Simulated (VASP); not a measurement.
Here is a VASP 6.6.1 calculation.

File INCAR:

```
  PREC = Accurate
  ENCUT = 520
  EDIFF = 1E-8
  ISMEAR = 0
  SIGMA = 0.02
  LREAL = F
  LASPH = T
  NELM = 60
  ALGO = Normal
  ISIF = 2
  LWAVE = F
  LCHARG = F
  LEFG = T
```

Contents of KPOINTS:

```
regular mesh
0
Gamma
  10 10 8
```

Contents of POSCAR:

```
TiO
1.0
    3.0309987000      0.0000000000      0.0000000000
   -1.5154993500      2.6249218700      0.0000000000
    0.0000000000      0.0000000000      3.2377000000
Ti O
1 1
Direct
    0.6377449100      0.2888852500      0.0680023400
    0.0289217500      0.0444480800      0.4319976600
```

Potentials or basis: VASP PAW LDA potentials, release 64 (Ti_sv, O).

Launch:

```sh
$ cat potpaw_LDA.64/Ti_sv/POTCAR potpaw_LDA.64/O/POTCAR > POTCAR
$ mpirun -np 1 vasp_std > vasp.out
```

Q: Predict the band gap on the k mesh.

A: None (metal or under the smearing width).

Q: What does it give for the pressure?

A: -28.8 GPa.

Q: What does it give for the largest force?

A: 1.018 eV/Å.

Stress tensor (GPa, compression positive):
```
-30.13   0.20  -2.02
  0.20 -23.21  -5.42
 -2.02  -5.42 -33.12
```

Caveat: the pressure on the cell as given is tens of GPa; semilocal functionals often make such compounds metallic where correlation or magnetic order opens a gap, which also shifts bond lengths; forces of over 1 eV/Å show positions far from the minimum, so gaps and moduli don't describe the material at rest.

The VASP run behind this (2 atoms in its input) took 46 s on one MPI rank of Intel Xeon 6975P-C (Granite Rapids). The host was shared with other jobs, which can slow a run.
